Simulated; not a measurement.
The system is NaTiO2.

```
Ti Na O
1.0
     1.50659    0.86983    5.39905
    -1.50659    0.86983    5.39905
     0.00000   -1.73966    5.39905
Ti Na O
1 1 2
Direct
  0.50000 0.50000 0.50000
  0.00000 0.00000 0.00000
  0.23620 0.23620 0.23620
  0.76380 0.76380 0.76380
```

The cell comes from a database or a generator and needn't be the stable form of this composition.

* Program: an electronic-structure code
* Task: relaxation of cell and atoms
* Functional: BLYP
* Potentials or basis: built-in PAW
* Cutoff: 420 eV (not typed: the program's choice for these potentials)
* k mesh: 10 × 10 × 10
* Occupations: fermi-dirac, width 0.05 eV
* Spin: no spin polarisation

At the start: volume 10.61 Å³/atom.

Q: Where does the relaxation end?

A: It ends after 9 steps and the volume is 11.05 Å³/atom (+4.1 %); space group R-3m (No. 166, to 0.05 Å).

The path:
```csv
step,energy change (eV),largest force (eV/Å),volume (Å³)
1,0.0000,0.3398,42.45
2,-0.0280,0.0584,43.40
3,-0.0309,0.0342,43.96
4,-0.0306,0.0038,44.07
5,-0.0394,0.0034,44.07
6,-0.0391,0.0005,44.20
7,-0.0396,0.0004,44.20
8,-0.0396,0.0000,44.21
9,-0.0396,0.0000,44.21
```

Final structure:
```
Ti Na O
1.0
     1.51509    0.87474    5.55961
    -1.51509    0.87474    5.55961
     0.00000   -1.74948    5.55961
Ti Na O
1 1 2
Direct
  0.50000 0.50000 0.50000
  0.00000 0.00000 0.00000
  0.23589 0.23589 0.23589
  0.76411 0.76411 0.76411
```

Caveat: the plane-wave basis is chosen anew once the cell has moved, so the energies of steps on either side of that aren't comparable; the pressure holds a Pulay correction of +0.7 GPa for the finite cutoff; an odd number of electrons without spin polarisation forces a metal; a magnetic or distorted state may lie lower; the PAW data sets come from PBE, with cores solved anew for the run's functional, which leaves a small shift of forces and pressure.

A run of the BLYP cell relaxation behind this (4 atoms in its input) took 34 s on one thread of Intel Xeon at 2.3 GHz, with a peak memory of 0.44 GiB. Command: `dft run input.yaml --threads 1 --pin off --max-ram 3584MiB --backend cpu --events-out ev --progress --plain --runs-dir out`. The host was shared, and the program was a development build.
